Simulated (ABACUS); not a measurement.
SbAs:

```
Sb As
1.0
     2.01275    1.16206    3.61233
    -2.01275    1.16206    3.61233
     0.00000   -2.32412    3.61233
Sb As
1 1
Direct
  0.50000 0.50000 0.50000
  0.00000 0.00000 0.00000
```

Measurements of this composition are mostly on another form, of space group No. 160.

Base run:

* Program: ABACUS 3.10.1
* Functional: PBE
* Potentials or basis: PseudoDojo NC SR 0.4.1 PBE standard
* Cutoff: 1361 eV
* Density cutoff: 5442 eV
* Basis: DZP LCAO (the cutoffs set its grid)
* k mesh: 8 × 8 × 8
* Occupations: fermi-dirac, width 0.05 eV
* Spin: no spin polarisation

Its results: band gap on the k mesh none (metal or under the smearing width); pressure -0.1 GPa.

The run is repeated on the same cell with these changes: basis from DZP LCAO (the cutoffs set its grid) to TZDP LCAO (the cutoffs set its grid); orbital files from Sb Sb_confined-atom_8au_2s2p2d.orb, As As_confined-atom_7au_2s2p2d.orb to Sb Sb_confined-atom_8au_3s3p3d1f.orb, As As_confined-atom_7au_3s3p3d1f.orb. What comes out?

Band gap on the k mesh none (metal or under the smearing width); pressure -0.9 GPa.

Caveats: the atomic orbitals were generated for these runs and aren't a published set; the basis of atomic orbitals isn't converged, which shifts pressures, moduli and gaps.

Cost: of two timed runs behind this (PBE single point; inputs of 2 atoms), the shorter took 5.4 s of wall time and the longer 9.6 s, on 4 MPI ranks of Intel Xeon Platinum 8488C (Sapphire Rapids). Launch command: `OMP_NUM_THREADS=1 mpirun -np 4 abacus > log`. The hosts were shared with other jobs, which can slow a run.
